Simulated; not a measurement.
# Be₂B

**What was measured.** A cell as deposited of cubic Be2B (space group Fm-3m), temperature not stated, from the Crystallography Open Database (1963), has a = 4.670 Å and 8.49 Å³/atom.

Method: PBEsol, scalar-relativistic; no spin polarisation; PAW, 420 eV, 12×12×12 k-mesh, Gaussian smearing of 0.05 eV; PAW files: the program's generated set soft_2.

```
CELL_PARAMETERS angstrom
0.00000 2.27689 2.27689
2.27689 0.00000 2.27689
2.27689 2.27689 0.00000
ATOMIC_POSITIONS crystal
Be 0.25000 0.25000 0.25000
Be 0.75000 0.75000 0.75000
B 0.00000 0.00000 0.00000
```

The chain of runs began from a cell as deposited in COD, expanded in volume.

The cell above was scaled in volume, its shape and atoms being fixed by the lattice's symmetry. Energies are counted from the cell above.

```
V (Å³/atom)  ΔE (meV/atom)  P (GPa)
       7.55            6.1      6.4
       7.71              ?        ?
       7.87            0.0     -0.1
       8.03            1.5     -2.9
       8.18            5.6     -5.5
```

(1) Fill in the withheld row.

(2) What do the points give for the equilibrium volume, the bulk modulus and its pressure derivative (third-order Birch–Murnaghan)?

Answers:

(1) ΔE (meV/atom): 1.4, P (GPa): 3.0.

(2) V0 = 7.87 Å³/atom, B0 = 148 GPa, B0′ = 3.4.

B0·V0 = 148.3 GPa × 7.87 Å³ = 7.28 eV/atom sets the scale: near the minimum ΔE ≈ ½ B0 V0 x², with x = V/V0 − 1, and a pressure of 1.5 GPa squeezes the volume by about 1 %. At the ends of the curve: x = −4.0 % predicts 5.7 meV/atom and the run gives 6.1; x = +4.0 % predicts 5.9 meV/atom and the run gives 5.6. Compression costs more and expansion less than the parabola says, since the crystal stiffens as it shrinks; B0′ measures that.

**Comparison.** The computed cell (4.554 Å, 7.87 Å³/atom) differs from the database's by −7.3 % in volume, about −2.5 % in length. That is a large miss for PBEsol, or the entry is off.

The cell is a metal with an odd number of electrons, and spin polarisation wasn't tried.

Cost: 5 of the runs behind this (PBEsol single point; inputs of 3 atoms) needed 0.73 to 2.7 s of wall time each (median 0.74 s), on 4 threads of Arm Neoverse N1. Launch command: `dft run input.yaml --threads 4 --pin off --max-ram 4096MiB --backend cpu --events-out ev --progress --plain --runs-dir out`. The hosts were shared, so the times are rough. The program was a development build.
